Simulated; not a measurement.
**How far is PAW off for LaB2Rh3?**

```xyz
6
Lattice="5.4830 0.0000 0.0000 -2.7415 4.7484 0.0000 0.0000 0.0000 3.1410" Properties=species:S:1:pos:R:3 pbc="T T T"
La    0.0000    0.0000    0.0000
B     0.0000    3.1656    0.0000
B     2.7415    1.5828    0.0000
Rh    2.7415    0.0000    1.5705
Rh    1.3708    2.3742    1.5705
Rh   -1.3708    2.3742    1.5705
```

Atom numbers follow the list: La1, B2, B3, Rh4, Rh5, Rh6.

The cell is COD entry 1510739, as deposited and not checked against the literature; nothing was relaxed.

No spin–orbit coupling, which matters for the heavy atoms here.

Levels of theory: DFT, PBE, PAW with the program's default frozen-core files, scalar-relativistic; DFT, PBE, all-electron PAW with datasets made for the crystal, scalar-relativistic; DFT, PBE, all-electron LAPW, scalar-relativistic.

For PAW: a Γ-centred 6×6×9 k mesh, Fermi–Dirac smearing of 0.08 eV, cutoff 420 eV, no spin polarisation. The crystal-made all-electron datasets (AE datasets) take a cutoff of 320 eV at this cell. LAPW targets a basis error of 0.5 meV/atom. The runs share mesh, smearing and spin set-up. Plane-wave (PAW) pressures include the program's estimate of the Pulay term.

Stress and pressure are positive in compression.

Spin–orbit coupling is left out, which moves gradients at and beside heavy atoms by some per cent and at worst by a factor of two.

In a metal, gradients converge slowly with the k mesh: the values move by tens of per cent from one mesh to another, at times in sign, so only the comparison on one mesh counts.

Levels count from the Fermi level.

```csv
quantity,PAW,AE datasets,LAPW
pressure (GPa),2.72,2.74,2.74
stress xx (GPa),3.04,3.06,3.05
stress zz (GPa),2.09,2.11,2.10
highest filled level at A (eV),-0.307,-0.306,-0.306
lowest empty level at A (eV),0.486,0.485,0.485
highest filled level at L (eV),-0.170,-0.171,-0.171
lowest empty level at L (eV),1.421,1.420,1.420
highest filled level at M (eV),-1.135,-1.135,-1.135
lowest empty level at M (eV),0.088,0.089,0.089
field gradient Vzz at La1 (10²¹ V/m²),34.26,34.41,–
```

PAW's pressure differs from the LAPW value by -0.02 GPa.

Cost: 3 timed runs behind this (inputs of 6 atoms) needed 25 to 84 s of wall time each, on 2 threads (processor not recorded). The program was a development build.
